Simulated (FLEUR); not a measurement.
# HgSe (F-43m) in FLEUR: notebook

Runs on HgSe. Level: PBE. Tasks: band structure, equation of state.

All numbers are computed with FLEUR MaX-R8.1 (later development tree); they aren't measurements. Logs are shortened: lines on timing, memory, paths and dates and some standing lists are left out, and cuts for length are marked.

### 1 The crystal as given

It takes space group F-43m (No. 216, cubic). The conventional cell has a = 6.078 Å, b = 6.078 Å, c = 6.078 Å, α = 90.00°, β = 90.00°, γ = 90.00°. Around Hg (site symmetry -43m) lie 4 Se at 2.63 Å. Around Se (site symmetry -43m) lie 4 Hg at 2.63 Å.

### 2 Band structure, PBE

The input, inp.xml:

```xml
<?xml version="1.0" encoding="UTF-8" standalone="no"?>
<fleurInput fleurInputVersion="0.39">
   <comment>
      HgSe                                                                                                
   </comment>
   <calculationSetup>
      <cutoffs Kmax="4.5" Gmax="22.5" GmaxXC="22.5" numbands="0"/>
      <scfLoop itmax="60" minDistance="0.00001" maxIterBroyd="15" imix="Anderson" alpha="0.05" precondParam="0.0" spinf="2.0" sdNocoIR="T"/>
      <coreElectrons ctail="T" frcor="F" kcrel="0" coretail_lmax="0"/>
      <xcFunctional name="pbe" relativisticCorrections="F"/>
      <magnetism jspins="1"/>
      <soc l_soc="F" theta="0.0" phi="0.0" spav="F"/>
      <expertModes spex="0" secvar="F"/>
      <geometryOptimization l_f="F" forcealpha="1.0" forcemix="BFGS" epsdisp="0.00001" epsforce="0.00001"/>
      <ldaU l_linMix="F" mixParam="0.05" spinf="1.0"/>
   </calculationSetup>
   <cell>
      <bzIntegration valenceElectrons="36.0" mode="hist" fermiSmearingEnergy="0.00183747">
         <kPointListSelection listName="default-1"/>
         <!-- k-points included here -->
         <xi:include xmlns:xi="http://www.w3.org/2001/XInclude" href="kpts.xml"> </xi:include>
      </bzIntegration>
      <!-- symmetry operations included here -->
      <xi:include xmlns:xi="http://www.w3.org/2001/XInclude" href="sym.xml"> </xi:include>
      <bulkLattice scale="1.0">
[... 29 lines left out ...]
            <stateOccupation state="(4p3/2)" spinUp="1.333333" spinDown="1.333333"/>
         </electronConfig>
         <energyParameters s="4" p="4" d="4" f="4"/>
         <lo type="SCLO" l="2" n="3" eDeriv="0"/>
         <lo type="SCLO" l="0" n="4" eDeriv="2"/>
         <lo type="SCLO" l="1" n="4" eDeriv="2"/>
         <lo type="SCLO" l="3" n="4" eDeriv="2"/>
      </species>
   </atomSpecies>
   <atomGroups>
      <atomGroup species="Mercury (Hg)">
         <relPos label="                   1">.0000000000 .0000000000 .0000000000</relPos>
         <force calculate="T" relaxXYZ="TTT"/>
      </atomGroup>
      <atomGroup species="Selenium (Se)">
         <relPos label="                   2">-1.000/4.000 -1.000/4.000 -1.000/4.000</relPos>
         <force calculate="T" relaxXYZ="TTT"/>
      </atomGroup>
   </atomGroups>
   <output dos="F" band="F" slice="F">
      <checks vchk="F" cdinf="F"/>
      <bandDOS minEnergy="-.5*Htr" maxEnergy="0.5*Htr" sigma="0.015" storeEVData="T"/>
      <vacuumDOS vacdos="F" integ="F" star="F" nstars="0" locx1="0.0" locy1="0.0" locx2="0.0" locy2="0.0" nstm="0" tworkf="0.0"/>
      <unfoldingBand unfoldBand="F" supercellX="1" supercellY="1" supercellZ="1"/>
      <plotting iplot="0" polar="F">
         <plot TwoD="T" vec1="  1.0  0.0  0.0" vec2="  0.0  1.0  0.0" vec3="  0.0  0.0  1.0" zero="  0.0  0.0  0.0" file="plot"/>
      </plotting>
      <chargeDensitySlicing numkpt="0" minEigenval="0.0" maxEigenval="0.0" nnne="0" pallst="F"/>
      <specialOutput eonly="F"/>
      <moessbauerParams electricFieldGradient="T" isomerShift="T" coreHyperfine="T" valenceHyperfine="T"/>
      <magneticCircularDichroism mcd="F" energyLo="-10.0" energyUp="0.0"/>
   </output>
  <!-- We include the file relax.xml here to enable relaxations (see documentation) -->
  <xi:include xmlns:xi="http://www.w3.org/2001/XInclude" href="relax.xml"> <xi:fallback/> </xi:include>
</fleurInput>
```

The input, crystal.txt:

```
HgSe
&input cartesian=F /
0.0000000000  3.0390000000  3.0390000000
3.0390000000  0.0000000000  3.0390000000
3.0390000000  3.0390000000  0.0000000000
1.8897261246
1.0 1.0 1.0

2
80 0.0000000000  0.0000000000  0.0000000000
34 0.7500000000  0.7500000000  0.7500000000

&kpt div1=8 div2=8 div3=8 gamma=T /
```

The input, inp.xml (bands):

```
<?xml version="1.0" encoding="UTF-8" standalone="no"?>
<fleurInput fleurInputVersion="0.39">
   <comment>
      HgSe                                                                                                
   </comment>
   <calculationSetup>
      <cutoffs Kmax="4.5" Gmax="22.5" GmaxXC="22.5" numbands="0"/>
      <scfLoop itmax="60" minDistance="0.00001" maxIterBroyd="15" imix="Anderson" alpha="0.05" precondParam="0.0" spinf="2.0" sdNocoIR="T"/>
      <coreElectrons ctail="T" frcor="F" kcrel="0" coretail_lmax="0"/>
      <xcFunctional name="pbe" relativisticCorrections="F"/>
      <magnetism jspins="1"/>
      <soc l_soc="F" theta="0.0" phi="0.0" spav="F"/>
      <expertModes spex="0" secvar="F"/>
      <geometryOptimization l_f="F" forcealpha="1.0" forcemix="BFGS" epsdisp="0.00001" epsforce="0.00001"/>
      <ldaU l_linMix="F" mixParam="0.05" spinf="1.0"/>
   </calculationSetup>
   <cell>
      <bzIntegration valenceElectrons="36.0" mode="hist" fermiSmearingEnergy="0.00183747">
         <kPointListSelection listName="path-1"/>
         <!-- k-points included here -->
         <xi:include xmlns:xi="http://www.w3.org/2001/XInclude" href="kpts.xml"> </xi:include>
      </bzIntegration>
      <!-- symmetry operations included here -->
      <xi:include xmlns:xi="http://www.w3.org/2001/XInclude" href="sym.xml"> </xi:include>
      <bulkLattice scale="1.0">
         <bravaisMatrix>
[... 28 lines left out ...]
            <stateOccupation state="(4p3/2)" spinUp="1.333333" spinDown="1.333333"/>
         </electronConfig>
         <energyParameters s="4" p="4" d="4" f="4"/>
         <lo type="SCLO" l="2" n="3" eDeriv="0"/>
         <lo type="SCLO" l="0" n="4" eDeriv="2"/>
         <lo type="SCLO" l="1" n="4" eDeriv="2"/>
         <lo type="SCLO" l="3" n="4" eDeriv="2"/>
      </species>
   </atomSpecies>
   <atomGroups>
      <atomGroup species="Mercury (Hg)">
         <relPos label="                   1">.0000000000 .0000000000 .0000000000</relPos>
         <force calculate="T" relaxXYZ="TTT"/>
      </atomGroup>
      <atomGroup species="Selenium (Se)">
         <relPos label="                   2">-1.000/4.000 -1.000/4.000 -1.000/4.000</relPos>
         <force calculate="T" relaxXYZ="TTT"/>
      </atomGroup>
   </atomGroups>
   <output dos="F" band="T" slice="F">
      <checks vchk="F" cdinf="F"/>
      <bandDOS minEnergy="-.5*Htr" maxEnergy="0.5*Htr" sigma="0.015" storeEVData="T"/>
      <vacuumDOS vacdos="F" integ="F" star="F" nstars="0" locx1="0.0" locy1="0.0" locx2="0.0" locy2="0.0" nstm="0" tworkf="0.0"/>
      <unfoldingBand unfoldBand="F" supercellX="1" supercellY="1" supercellZ="1"/>
      <plotting iplot="0" polar="F">
         <plot TwoD="T" vec1="  1.0  0.0  0.0" vec2="  0.0  1.0  0.0" vec3="  0.0  0.0  1.0" zero="  0.0  0.0  0.0" file="plot"/>
      </plotting>
      <chargeDensitySlicing numkpt="0" minEigenval="0.0" maxEigenval="0.0" nnne="0" pallst="F"/>
      <specialOutput eonly="F"/>
      <moessbauerParams electricFieldGradient="T" isomerShift="T" coreHyperfine="T" valenceHyperfine="T"/>
      <magneticCircularDichroism mcd="F" energyLo="-10.0" energyUp="0.0"/>
   </output>
  <!-- We include the file relax.xml here to enable relaxations (see documentation) -->
  <xi:include xmlns:xi="http://www.w3.org/2001/XInclude" href="relax.xml"> <xi:fallback/> </xi:include>
</fleurInput>
```

Potentials or basis: all-electron, FLAPW.

Command:

```sh
inpgen -f crystal.txt -profile moderate
# inp.xml edited to the form shown
fleur_MPI
fleur_MPI   # second run, on inp.xml (bands)
```

The program printed:

```text
Welcome to FLEUR        (www.flapw.de)
      MaX-Release 8.1          (www.max-centre.eu)

 ========== k-point set info ==========
 Selected k-point list: default-1
 k-point list type: mesh
 8 x 8 x 8
 Number of k points: 29

 ------------Calculation Setup---------------------------
 Number of MPI-tasks      :            1
 Number of PE/node        :            1
 Number of OMP-threads    :            1
 Most efficient MPI parallelization for:
           1          29
 Additional eigenvalue parallelization possible
 Number of basis functions:          674
 Approximate size of matrices (H+S) per k-point:         0.014 GB
 --------------------------------------------------------
 Iteration:     1   Distance:       8.65134217 me/bohr^3
 Iteration:     2   Distance:       7.94629046 me/bohr^3
 Iteration:     3   Distance:       4.42420281 me/bohr^3
 Iteration:     4   Distance:       1.22047177 me/bohr^3
 Iteration:     5   Distance:       0.97347667 me/bohr^3
 Iteration:     6   Distance:       0.15953658 me/bohr^3
 Iteration:     7   Distance:       0.06654163 me/bohr^3
 Iteration:     8   Distance:       0.05075350 me/bohr^3
 Iteration:     9   Distance:       0.00735799 me/bohr^3
 Iteration:    10   Distance:       0.00637717 me/bohr^3
 Iteration:    11   Distance:       0.00176733 me/bohr^3
 Iteration:    12   Distance:       0.00019399 me/bohr^3
 Iteration:    13   Distance:       0.00016876 me/bohr^3
 Iteration:    14   Distance:       0.00001929 me/bohr^3
 Iteration:    15   Distance:       0.00000171 me/bohr^3

 ********************************************************************
 Run finished successfully
 Stop message:
   all done
 ********************************************************************
```

output (bands):

```text
Welcome to FLEUR        (www.flapw.de)
      MaX-Release 8.1          (www.max-centre.eu)

 ========== k-point set info ==========
 Selected k-point list: path-1
 k-point list type: path
 Number of k points: 60

 ------------Calculation Setup---------------------------
 Number of MPI-tasks      :            1
 Number of PE/node        :            1
 Number of OMP-threads    :            1
 Most efficient MPI parallelization for:
           1           2           3           4           5           6          10          12          15          20          30          60
 Additional eigenvalue parallelization possible
 Number of basis functions:          674
 Approximate size of matrices (H+S) per k-point:         0.014 GB
 --------------------------------------------------------
 Fermi energy correction for metals:
 Fermi energy in bands.* files may not be consistent with last density.
 Please correct it manually (e.g. in band.gnu file).

 Note: Band structure data (together with different weights) is also stored in the banddos.hdf file.
       A convenient way of extracting and plotting the data from that file is by making use of the

 ********************************************************************
 Run finished successfully
 Stop message:
   Charge density postprocessing done.
 ********************************************************************
```

out.xml (last iteration):

```text
<iteration numberForCurrentRun="   15" overallNumber="   15">
         <energyParameters units="Htr">
            <atomicEP atomType="1" spin="1" branch="6s" branchLowest="-3.99" branchHighest="1.61" value="-0.0298749460"/>
            <atomicEP atomType="1" spin="1" branch="6p" branchLowest="-2.06" branchHighest="2.71" value="0.1473145930"/>
            <atomicEP atomType="1" spin="1" branch="5d" branchLowest="-12.44" branchHighest="0.24" value="-0.0152145267"/>
            <atomicEP atomType="1" spin="1" branch="5f" branchLowest="-3.18" branchHighest="2.57" value="0.4451423242"/>
            <loAtomicEP atomType="1" spin="1" branch="5s" branchLowest="-27.86" branchHighest="-3.99" value="-3.9935436820"/>
            <loAtomicEP atomType="1" spin="1" branch="5p" branchLowest="-20.80" branchHighest="-2.06" value="-2.1479954437"/>
            <loAtomicEP atomType="1" spin="1" branch="5p" branchLowest="-20.80" branchHighest="-2.06" value="-2.1479954437"/>
            <loAtomicEP atomType="1" spin="1" branch="5d" branchLowest="-12.44" branchHighest="0.24" value="-0.0359384418"/>
            <loAtomicEP atomType="1" spin="1" branch="5f" branchLowest="-3.18" branchHighest="2.57" value="0.4451373368"/>
            <atomicEP atomType="2" spin="1" branch="4s" branchLowest="-7.42" branchHighest="0.32" value="-0.2707954921"/>
            <atomicEP atomType="2" spin="1" branch="4p" branchLowest="-5.20" branchHighest="1.00" value="0.0634383016"/>
            <atomicEP atomType="2" spin="1" branch="4d" branchLowest="-1.52" branchHighest="2.19" value="0.3257746103"/>
            <atomicEP atomType="2" spin="1" branch="4f" branchLowest="-9.99" branchHighest="3.12" value="0.4920126745"/>
            <loAtomicEP atomType="2" spin="1" branch="3d" branchLowest="-9.99" branchHighest="-1.52" value="-1.5274025885"/>
            <loAtomicEP atomType="2" spin="1" branch="4s" branchLowest="-7.42" branchHighest="0.32" value="-0.2707954921"/>
            <loAtomicEP atomType="2" spin="1" branch="4p" branchLowest="-5.20" branchHighest="1.00" value="0.0605655769"/>
            <loAtomicEP atomType="2" spin="1" branch="4f" branchLowest="-9.99" branchHighest="3.12" value="0.4920158773"/>
         </energyParameters>
         <eigenvalues>
            <eigenvaluesAt spin="1" ikpt="1" k_x="0.00000000" k_y="0.00000000" k_z="0.00000000">
                      -3.9935097663       -2.0963353012       -2.0963353012       -2.0963353012       -1.5294813164
                      -1.5294813164       -1.5294813164       -1.5293591945       -1.5293591945       -0.2799328932
                      -0.0484225820       -0.0484225820       -0.0484225820       -0.0209113641       -0.0209113641
                       0.1811133827        0.2154485459        0.2154485459        0.2154485459        0.4175412636
                       0.4175412636        0.4175412636        0.5285526605        0.6330615173        0.6330615173
                       0.6515024234        0.6515024234        0.6515024234
            </eigenvaluesAt>
            <eigenvaluesAt spin="1" ikpt="2" k_x="0.00000000" k_y="0.00000000" k_z="0.12500000">
                      -3.9935097054       -2.0963385341       -2.0963363410       -2.0963363410       -1.5294837460
                      -1.5294825182       -1.5294825182       -1.5293610813       -1.5293610813       -0.2774709922
                      -0.0473750823       -0.0472979789       -0.0472979789       -0.0210054631       -0.0210054631
                       0.1475345985        0.2095892690        0.2095892690        0.2381300404        0.4050105029
                       0.4255215408        0.4255215408        0.5647706542        0.6000819309        0.6000819309
                       0.6314442650        0.7031799961        0.7031799961
[... 64 lines left out ...]
               <shell n="2" l="1" isomerShift="23458.28032"/>
               <shell n="3" l="0" isomerShift="72400.67718"/>
               <shell n="3" l="1" isomerShift="6044.49061"/>
               <shell n="4" l="0" isomerShift="18515.52133"/>
               <shell n="3" l="2" isomerShift="0.00250"/>
               <shell n="4" l="1" isomerShift="1523.53509"/>
               <shell n="4" l="2" isomerShift="0.00068"/>
               <shell n="4" l="3" isomerShift="0.00000"/>
            </coreIsomerShift>
            <coreIsomerShift atomType="2" isTotal="39978.18930">
               <shell n="1" l="0" isomerShift="35696.07414"/>
               <shell n="2" l="0" isomerShift="3660.64973"/>
               <shell n="2" l="1" isomerShift="36.86628"/>
               <shell n="3" l="0" isomerShift="578.71780"/>
               <shell n="3" l="1" isomerShift="5.88134"/>
            </coreIsomerShift>
            <isomerShift atomType="1" nucleusRadius="0.0001383" averageDensity="2522858.49232"/>
            <isomerShift atomType="2" nucleusRadius="0.0001013" averageDensity="40033.87035"/>
            <electricFieldGradient atomType="1" VXX="0.00000" VYY="0.00000" VZZ="0.00000" asymParam="0.00000">
            </electricFieldGradient>
            <electricFieldGradient atomType="2" VXX="0.00000" VYY="0.00000" VZZ="0.00000" asymParam="0.00000">
            </electricFieldGradient>
         </moessbauerParams>
         <totalEnergy                                    value="   -22092.0885715774" units="Htr">
            <sumOfEigenvalues                            value="   -13521.5817763673">
               <coreElectrons value="-13485.6250580438"/>
               <valenceElectrons value="-35.9567183235"/>
            </sumOfEigenvalues>
            <densityCoulombPotentialIntegral value="-38096.9702303006"/>
            <densityEffectivePotentialIntegral value="-38700.7425610961"/>
            <chargeDenXCDenIntegral value="-461.8250428936"/>
            <FockExchangeEnergyValence value="0.0000000000"/>
            <FockExchangeEnergyCore value="0.0000000000"/>
            <atomTypeDependentContributions atomType="1">
               <electronNucleiInteractionDifferentMTs value="24773.8924950400"/>
               <MadelungTerm value="-46.1344157727"/>
            </atomTypeDependentContributions>
            <atomTypeDependentContributions atomType="2">
               <electronNucleiInteractionDifferentMTs value="2924.4912699528"/>
               <MadelungTerm value="-16.4210174967"/>
            </atomTypeDependentContributions>
            <tkbTimesEntropy value="0.0000220071"/>
            <freeEnergy value="-22092.0885935845"/>
            <extrapolationTo0K value="-22092.0885825810"/>
         </totalEnergy>
         <densityConvergence units="me/bohr^3">
            <chargeDensity spin="1" distance="0.0000017107"/>
         </densityConvergence>
      </iteration>
```

It took 2.7 min on 1 thread of Arm Neoverse V1, shared host; peak memory 0.14 GiB.

What came out:

* Free energy: -601156.3557 eV
* Band gap along the path: none (metal or under the smearing width)
* Valence electrons inside the program's atomic spheres: Hg 17.64; Se 14.20 (radii Hg 2.3, Se 2.3 bohr)

Levels at the corners of the path, in eV from the Fermi level:
| point | band 14 | band 15 | band 16 | band 17 | band 18 | band 19 | band 20 | band 21 | band 22 | band 23 |
| --- | --- | --- | --- | --- | --- | --- | --- | --- | --- | --- |
| Γ | -6.49 | -6.49 | -0.99 | -0.05 | -0.05 | -0.05 | 5.44 | 5.44 | 5.44 | 8.47 |
| X | -6.37 | -6.11 | -5.15 | -2.37 | -2.37 | 2.74 | 2.95 | 8.40 | 9.81 | 9.81 |
| W | -6.54 | -5.87 | -5.36 | -2.81 | -2.48 | 3.57 | 5.08 | 6.04 | 7.41 | 10.18 |
| K | -6.43 | -5.96 | -5.32 | -2.95 | -1.94 | 2.88 | 4.43 | 7.90 | 8.17 | 8.37 |
| Γ | -6.49 | -6.49 | -0.99 | -0.05 | -0.05 | -0.05 | 5.44 | 5.44 | 5.44 | 8.47 |
| L | -6.44 | -6.16 | -5.58 | -1.03 | -1.03 | 1.06 | 6.21 | 6.21 | 6.94 | 9.16 |
| U | -6.43 | -5.96 | -5.32 | -2.95 | -1.94 | 2.88 | 4.43 | 7.90 | 8.17 | 8.37 |
| W | -6.54 | -5.87 | -5.36 | -2.81 | -2.48 | 3.57 | 5.08 | 6.04 | 7.41 | 10.18 |
| L | -6.44 | -6.16 | -5.58 | -1.03 | -1.03 | 1.06 | 6.21 | 6.21 | 6.94 | 9.16 |
| K | -6.43 | -5.96 | -5.32 | -2.95 | -1.94 | 2.88 | 4.43 | 7.90 | 8.17 | 8.37 |
| U | -6.43 | -5.96 | -5.32 | -2.95 | -1.94 | 2.88 | 4.43 | 7.90 | 8.17 | 8.37 |
| X | -6.37 | -6.11 | -5.15 | -2.37 | -2.37 | 2.74 | 2.95 | 8.40 | 9.81 | 9.81 |

Core levels (eV from the Fermi level):
```tsv
atom	levels
1 Hg	1s1/2 -83046.1, 2s1/2 -14703.5, 2p1/2 -14104.4, 2p3/2 -12156.3, 3s1/2 -3486.4, 3p1/2 -3217.2, 3p3/2 -2785.7, 4s1/2 -764.1, 3d3/2 -2341.1, 3d5/2 -2248.7, 4p1/2 -648.8, 4p3/2 -544.6, 4d3/2 -356.4, 4d5/2 -337.0, 4f5/2 -94.8, 4f7/2 -90.6
2 Se	1s1/2 -12495.4, 2s1/2 -1600.9, 2p1/2 -1435.5, 2p3/2 -1393.8, 3s1/2 -207.9, 3p1/2 -151.3, 3p3/2 -145.4
```

Caveat: spin-orbit coupling is left out, which moves the levels of the heavy elements.

### 3 Equation of state, PBE, 26.38 Å³/atom (volume scaled by 0.94)

Changes to inp.xml since step 2:

```diff
@@ -24,3 +24,3 @@
       <xi:include xmlns:xi="http://www.w3.org/2001/XInclude" href="sym.xml"> </xi:include>
-      <bulkLattice scale="1.0">
+      <bulkLattice scale="0.9795861087">
          <bravaisMatrix>
@@ -34,3 +34,3 @@
       <species name="Mercury (Hg)" element="Hg" atomicNumber="80">
-         <mtSphere radius="2.3" gridPoints="761" logIncrement="0.017"/>
+         <mtSphere radius="2.23" gridPoints="761" logIncrement="0.017"/>
          <atomicCutoffs lmax="9" lnonsphr="7"/>
@@ -48,3 +48,3 @@
       <species name="Selenium (Se)" element="Se" atomicNumber="34">
-         <mtSphere radius="2.3" gridPoints="761" logIncrement="0.016"/>
+         <mtSphere radius="2.23" gridPoints="761" logIncrement="0.016"/>
          <atomicCutoffs lmax="9" lnonsphr="7"/>
```

Potentials or basis: all-electron, FLAPW.

Command:

```sh
inpgen -f crystal.txt -profile moderate
# inp.xml edited to the form shown
fleur_MPI
```

Wall time 2.2 min (1 thread of Arm Neoverse V1, shared host); peak memory 0.13 GiB.

Results (log left out):

* Free energy: -601156.2026 eV
* Band gap on the k mesh: none (metal or under the smearing width)
* Valence electrons inside the program's atomic spheres: Hg 17.43; Se 14.03 (radii Hg 2.23, Se 2.23 bohr)

### 4 Equation of state, PBE, 26.94 Å³/atom (volume scaled by 0.96)

Changes to inp.xml since step 3:

```diff
@@ -24,3 +24,3 @@
       <xi:include xmlns:xi="http://www.w3.org/2001/XInclude" href="sym.xml"> </xi:include>
-      <bulkLattice scale="0.9795861087">
+      <bulkLattice scale="0.9864848297">
          <bravaisMatrix>
```

Command:

```sh
inpgen -f crystal.txt -profile moderate
# inp.xml edited to the form shown
fleur_MPI
```

It took 2.2 min on 1 thread of Arm Neoverse V1, shared host; peak memory 0.13 GiB.

Results (log left out):

* Free energy: -601156.2624 eV
* Band gap on the k mesh: none (metal or under the smearing width)
* Valence electrons inside the program's atomic spheres: Hg 17.42; Se 14.01 (radii Hg 2.23, Se 2.23 bohr)

(Part 1 of 2 ends here.)
